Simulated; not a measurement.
## YbAg, relaxation

The input file (plane waves):

```yaml
crystal:
  lattice:
    - [7.65955559, 0.0, 0.0]
    - [0.0, 4.71279639, 0.0]
    - [0.0, 0.0, 6.08626874]
  atoms:
    - { symbol: Ag, position: [0.041, 0.25, 0.603] }
    - { symbol: Ag, position: [0.459, 0.75, 0.103] }
    - { symbol: Ag, position: [0.541, 0.25, 0.897] }
    - { symbol: Ag, position: [0.959, 0.75, 0.397] }
    - { symbol: Yb, position: [0.167, 0.25, 0.147] }
    - { symbol: Yb, position: [0.333, 0.75, 0.647] }
    - { symbol: Yb, position: [0.667, 0.25, 0.353] }
    - { symbol: Yb, position: [0.833, 0.75, 0.853] }
kpoints:
  mp_grid: { grid: [3, 5, 4], shift: [0, 0, 0] }
magnetization:
  spin_polarized: true
scf:
  occupations: { method: fermi_dirac }
  lower_state_search: "off"
hamiltonian:
  pseudopotentials: { kind: paw }
  xc: pbe
basis:
  ecutwfc: 420
  fft_grid_basis: typed
relax:
  max_steps: 80
  cell: { p_target: 0.0 }
output:
  forces: true
  stress: true
  eigenvalues: true
  bader: true
  populations: true
  elf: true
  write_potential: true
  volumetric_format: npy
  dos:
    e_range: [-12, 8]
    de: 0.05
    projected: { site_lists: { Ag: [Ag], Yb: [Yb] } }
  write_density: true
checkpoint:
  read: saved_state
```

The command:

```bash
dft run input.yaml --threads 2 --pin off --max-ram 4096MiB --backend cpu --events-out ev --progress --plain --runs-dir out
```

Origin of the cell: a database entry, scaled a little.

The smearing width isn't typed, so it takes its default of 0.1 eV.

The saved state is a converged single point of the same cell.

Steps («new basis» is an SCF on plane waves selected anew at the same cell):

```json
{"step": "1", "ΔF (meV/atom)": "0.0", "max force component (eV/Å)": "0.846", "P (GPa)": "-0.36", "volume (Å³)": "219.70", "SCF iterations": "13", "step was": "accepted"}
{"step": "2", "ΔF (meV/atom)": "-57.1", "max force component (eV/Å)": "0.244", "P (GPa)": "-0.14", "volume (Å³)": "211.10", "SCF iterations": "14", "step was": "accepted"}
{"step": "3", "ΔF (meV/atom)": "-62.0", "max force component (eV/Å)": "0.042", "P (GPa)": "0.37", "volume (Å³)": "206.91", "SCF iterations": "11", "step was": "accepted"}
{"step": "4", "ΔF (meV/atom)": "-62.8", "max force component (eV/Å)": "0.024", "P (GPa)": "-0.19", "volume (Å³)": "209.09", "SCF iterations": "11", "step was": "accepted"}
{"step": "5", "ΔF (meV/atom)": "-63.0", "max force component (eV/Å)": "0.003", "P (GPa)": "0.04", "volume (Å³)": "208.13", "SCF iterations": "10", "step was": "accepted"}
{"step": "6", "ΔF (meV/atom)": "-63.0", "max force component (eV/Å)": "0.000", "P (GPa)": "0.00", "volume (Å³)": "208.30", "SCF iterations": "9", "step was": "accepted"}
{"step": "7", "ΔF (meV/atom)": "-62.6", "max force component (eV/Å)": "0.000", "P (GPa)": "-0.01", "volume (Å³)": "208.30", "SCF iterations": "10", "step was": "new basis"}
```

Step 1, with forces in eV/Å:

```xyz
8
Lattice="7.660 0.000 0.000 0.000 4.713 0.000 0.000 0.000 6.086" Properties=species:S:1:pos:R:3:forces:R:3 pbc="T T T" step=1
Ag    0.314    1.178    3.670    0.047    0.000    0.846
Ag    3.516    3.535    0.627   -0.047    0.000    0.846
Ag    4.144    1.178    5.459    0.047    0.000   -0.846
Ag    7.346    3.535    2.416   -0.047    0.000   -0.846
Yb    1.279    1.178    0.895    0.303    0.000   -0.450
Yb    2.551    3.535    3.938   -0.303    0.000   -0.450
Yb    5.109    1.178    2.148    0.303    0.000    0.450
Yb    6.380    3.535    5.192   -0.303    0.000    0.450
```

Step 2, with forces in eV/Å:

```xyz
8
Lattice="7.514 0.000 0.000 0.000 4.736 0.000 0.000 0.000 5.931" Properties=species:S:1:pos:R:3:forces:R:3 pbc="T T T" step=2
Ag    0.297    1.184    3.721   -0.009    0.000    0.244
Ag    3.460    3.552    0.756    0.009    0.000    0.244
Ag    4.054    1.184    5.175   -0.009    0.000   -0.244
Ag    7.217    3.552    2.210    0.009    0.000   -0.244
Yb    1.350    1.184    0.826   -0.031    0.000   -0.100
Yb    2.407    3.552    3.791    0.031    0.000   -0.100
Yb    5.107    1.184    2.140   -0.031    0.000    0.100
Yb    6.165    3.552    5.106    0.031    0.000    0.100
```

Step 3, with forces in eV/Å:

```xyz
8
Lattice="7.376 0.000 0.000 0.000 4.751 0.000 0.000 0.000 5.904" Properties=species:S:1:pos:R:3:forces:R:3 pbc="T T T" step=3
Ag    0.288    1.188    3.756   -0.010    0.000    0.010
Ag    3.400    3.563    0.804    0.010    0.000    0.010
Ag    3.976    1.188    5.099   -0.010    0.000   -0.010
Ag    7.088    3.563    2.147    0.010    0.000   -0.010
Yb    1.303    1.188    0.800    0.042    0.000    0.033
Yb    2.386    3.563    3.752   -0.042    0.000    0.033
Yb    4.991    1.188    2.152    0.042    0.000   -0.033
Yb    6.074    3.563    5.104   -0.042    0.000   -0.033
```

Step 4, with forces in eV/Å:

```xyz
8
Lattice="7.317 0.000 0.000 0.000 4.800 0.000 0.000 0.000 5.954" Properties=species:S:1:pos:R:3:forces:R:3 pbc="T T T" step=4
Ag    0.281    1.200    3.807   -0.004    0.000   -0.024
Ag    3.378    3.600    0.830    0.004    0.000   -0.024
Ag    3.939    1.200    5.123   -0.004    0.000    0.024
Ag    7.036    3.600    2.147    0.004    0.000    0.024
Yb    1.308    1.200    0.833   -0.007    0.000   -0.001
Yb    2.351    3.600    3.809    0.007    0.000   -0.001
Yb    4.966    1.200    2.144   -0.007    0.000    0.001
Yb    6.009    3.600    5.121    0.007    0.000    0.001
```

Step 7, with forces in eV/Å:

```xyz
8
Lattice="7.306 0.000 0.000 0.000 4.783 0.000 0.000 0.000 5.961" Properties=species:S:1:pos:R:3:forces:R:3 pbc="T T T" step=7
Ag    0.282    1.196    3.803    0.000    0.000    0.000
Ag    3.371    3.587    0.822    0.000    0.000    0.000
Ag    3.935    1.196    5.139    0.000    0.000    0.000
Ag    7.024    3.587    2.158    0.000    0.000    0.000
Yb    1.299    1.196    0.827    0.000    0.000    0.000
Yb    2.354    3.587    3.808    0.000    0.000    0.000
Yb    4.952    1.196    2.153    0.000    0.000    0.000
Yb    6.007    3.587    5.134    0.000    0.000    0.000
```

```yaml
Free_energy_lowered_by: 62.6 meV/atom
Volume_change: -5.19 %
Final_pressure: -0.01 GPa
Relaxation_steps_listed: 7
```

Caveats: f shells without a U or exact exchange are poorly placed; no spin-orbit coupling, though heavy elements are present; spin is on but no moment was typed; the relaxation held the start's symmetry, so the end may be a saddle point.

The run took 250 s of wall time on 2 CPU thread(s) of a shared host, from a saved density.
